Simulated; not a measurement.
This script drives the program's Python interface.

The script, `run_formation.py`:
```python
# -*- coding: utf-8 -*-
from collections import Counter
import warnings

import dft as az
from ase import Atoms
import numpy as np


def solve(name, crystal):
    calc = (
        crystal.calculation()
        .functional(az.Functional.PBESOL)
        .basis(510)
        .kpoints(spacing=0.27)
        .occupations("fermi_dirac", width=0.05)
        .stress()
    )
    calc = calc.relax(force_tolerance=0.02, cell=True)
    return calc.run(threads=1)


def counts(outcome):
    return Counter(site.symbol for site in outcome.lattice.sites)

def formation_energy(outcome, mu):
    n = counts(outcome)
    return (outcome.report["energy_sigma0_ev"] - sum(k * mu[element] for element, k in n.items())) / sum(n.values())


def volume_per_atom(outcome):
    return abs(np.linalg.det(outcome.lattice.cell_ang)) / len(outcome.lattice.sites)

warnings.simplefilter("ignore", az.DeckWarning)

phases = {}
luagte2 = (
    az.Lattice.from_parameters(4.387475, 4.387475, 7.397871, alpha=90, beta=90, gamma=120)
    .space_group(156)
    .atom("Lu", (0.0, 0.0, 0.588109))
    .atom("Ag", (1 / 3, 2 / 3, 0.0042))
    .atom("Te", (2 / 3, 1 / 3, 0.827162))
    .atom("Te", (1 / 3, 2 / 3, 0.372931))
)
phases["LuAgTe2"] = luagte2
atoms = Atoms(
    ["Lu", "Lu"],
    scaled_positions=[
        (1 / 3, 2 / 3, 0.25),
        (2 / 3, 1 / 3, 0.75),
    ],
    cell=[
        (3.5031, 0.0, 0.0),
        (-1.75155, 3.033774, 0.0),
        (0.0, 0.0, 5.5509),
    ],
    pbc=True,
)
lu = az.Crystal.from_ase(atoms)
phases["Lu"] = lu
ag = (
    az.Lattice.fcc(4.0855)
    .space_group(225)
    .atom("Ag", (0.0, 0.0, 0.0))
    .primitive()
)
phases["Ag"] = ag
te = (
    az.Lattice.from_parameters(4.454, 4.454, 5.924, alpha=90, beta=90, gamma=120)
    .space_group(152)
    .atom("Te", (0.269, 0.0, 1 / 3))
)
phases["Te"] = te

done = {}
for name, crystal in phases.items():
    done[name] = solve(name, crystal)
    print(f"{name}: {done[name].report['energy_sigma0_ev']:.4f} eV, {len(done[name].lattice.sites)} atoms")

references = {"Lu": "Lu", "Ag": "Ag", "Te": "Te"}
mu = {element: done[name].report["energy_sigma0_ev"] / len(done[name].lattice.sites) for element, name in references.items()}

target = done["LuAgTe2"]
heat = formation_energy(target, mu)
rows = [(name, len(o.lattice.sites), volume_per_atom(o), formation_energy(o, mu)) for name, o in done.items()]
print("| phase | atoms | V (A^3/atom) | E_form (eV/atom) |")
print("| --- | --- | --- | --- |")
for row in rows:
    print(f"| {row[0]} | {row[1]:d} | {row[2]:.3f} | {row[3]:.4f} |")
```

It is started by `python run_formation.py`. Estimate its wall time and peak memory on 1 thread of Arm Neoverse V2, with other jobs on the host.

It took about 2.7 min, with a peak of 0.58 GiB, for 4 runs of the engine.

```console
$ python run_formation.py
LuAgTe2: -35939.9025 eV, 4 atoms
Lu: -29222.9553 eV, 2 atoms
Ag: -7522.2336 eV, 1 atoms
Te: -20704.5373 eV, 3 atoms
| phase | atoms | V (A^3/atom) | E_form (eV/atom) |
| --- | --- | --- | --- |
| LuAgTe2 | 4 | 29.593 | -0.7916 |
| Lu | 2 | 27.549 | 0.0000 |
| Ag | 1 | 16.699 | 0.0000 |
| Te | 3 | 32.186 | 0.0000 |
```

Notes:
- Total energies depend on the potentials; only differences at equal settings carry meaning.
- For the metals among these phases the mesh is modest: differences between phases can be off by up to 40 meV an atom.
- The cells come from databases of deposited and of computed structures, and not all need be stable phases.
- The compound is the structure given, not necessarily its lowest; energies are at zero temperature, with no correction for gases. A semilocal functional's error on such energies is often 0.05 to 0.1 eV an atom, and 0.1 to 0.3 eV against gases such as O2 or F2.

(A comment or docstring line of the script was reworded after the run, the code is as it ran; lines on the test bed's own set-up are left out of the output.)
